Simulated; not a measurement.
Clean, relaxed (101) surface of WC, space group P-6m2 (No. 187) (top face towards +c; atoms held fixed, by place in the list: 1, 2, 3, 4):

```
CELL_PARAMETERS angstrom
2.89841 0.00000 0.00000
-1.44921 3.78100 0.00000
0.00000 0.00000 22.94437
ATOMIC_POSITIONS crystal
W 0.72036 0.44073 0.37046
C 0.00709 0.01418 0.38410
W 0.44073 0.88145 0.45228
C 0.72745 0.45490 0.46591
W 0.16071 0.32195 0.53469
C 0.44510 0.89103 0.54720
W 0.87611 0.75293 0.61495
C 0.18070 0.36178 0.62715
```

Level of theory: DFT PBEsol, scalar-relativistic, plane waves, PAW. Settings: cutoff 420 eV, Γ-centred mesh 11×8×1 on the computed 8-atom cell, Gaussian smearing of 0.10 eV; no spin polarisation. The cell repeats along c with a dipole correction in the vacuum.

O (atom) is adsorbed on the top face, one adsorbate per 11.0 Å², and relaxed from 3 starting sites (fractions of a and b). The adsorption energy is E(slab + adsorbate) − E(slab) − E(free adsorbate, spin-polarised where open-shell). Heights count from the highest slab atom after relaxation. Δφ is the top face's. Δp counts per cell along +c. Bonded neighbours lie within 1.25 times the sum of covalent radii (1.35 for H) and, on that scale, within 12 % of the closest. With the adsorbate the cell is lengthened along c to keep the vacuum.

| start | ends at | E_ads (eV) | height (Å) | shortest contact | Δφ (eV) | Δp (e·Å) |
| --- | --- | --- | --- | --- | --- | --- |
| top (C) at (0.18, 0.36) | (0.29, 0.58), 3 bonded neighbours (C and W) | -6.40 | 0.99 | O–C 1.40 Å | +1.00 | -0.063 |
| hollow (W-C) at (0.53, 0.06) | (0.46, 0.92), 2 bonded neighbours (W) | -5.71 | 1.21 | O–W 1.96 Å | +2.20 | -0.128 |
| bridge (C-W) at (0.03, 0.06) | (0.08, 0.15), 1 bonded neighbour (W) | -6.42 | 0.98 | O–C 1.37 Å | +0.90 | -0.055 |

Among the sites tried, the lowest end comes from the bridge (C-W) at (0.03, 0.06) start; the top (C) at (0.18, 0.36) start ended within 0.02 eV of it, though not always at the same place; other sites may lie lower.

Each end is the local minimum or symmetric point that its start leads to. The slab is only 5.9 Å thick, so the energies aren't converged with thickness.

Spin polarisation was left out, and a magnetic state may lie lower.

Wall time of the runs, where recorded: PBEsol cell relaxation (2 atoms), 13 s on one thread; PBEsol single point, 2.3 min on 4 threads; PBEsol relaxation (4 runs, 8 to 9 atoms), 2.3 to 3.2 min each on 2 threads. They ran on various AMD EPYC, Arm Neoverse and Intel Xeon processors (where recorded). Launch command of the longest: `dft run input.yaml --threads 2 --pin off --max-ram 5120MiB --backend cpu --events-out ev --progress --plain --runs-dir out`. The times give a sense of scale, and aren't a controlled comparison. Some hosts were shared, and the program was a development build.
